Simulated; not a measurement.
## Structures of Sc2C: which is lowest?

Plane-wave DFT with scalar-relativistic PAW potentials, cutoff 420 eV, Γ-centred meshes chosen by cell and gap, Gaussian smearing with energies taken to zero width. Every cell was relaxed (cell and atoms) in a run of its own, within the symmetry of its start. Functional: PBE.

Relaxed structures (starts from databases or built by putting these elements on another compound's sites):
A. R-3m, 3 atoms in the computed cell, a = 3.333 Å, c = 16.616 Å; sites (symmetry × multiplicity) Sc 3m × 6, C -3m × 3; start: built
B. P-3m1, 3 atoms in the computed cell, a = 3.323 Å, c = 5.670 Å; sites (symmetry × multiplicity) Sc 3m. × 2, C -3m. × 1; start: database

Task: Rank them by energy. Could pressure change the order?

Result:
| structure | group | E − E(lowest) (meV/atom) | V (Å³/atom) | gap on mesh (eV) |
| --- | --- | --- | --- | --- |
| A | R-3m | 0.0 | 17.76 | 0.00 |
| B | P-3m1 | 36 | 18.08 | 0.00 |

A is lowest, 36 meV/atom under B. The lowest is also the densest of these, so pressure wouldn't bring one of the others in at first order. Other structures may lie lower than all of these, and vibrations aren't counted.

Cost: of two timed runs behind this (PBE cell relaxation; inputs of 3 atoms), the shorter took 56 s of wall time and the longer 70 s, on one thread of Arm Neoverse V1 (where recorded). Some hosts were shared, and the program was a development build.
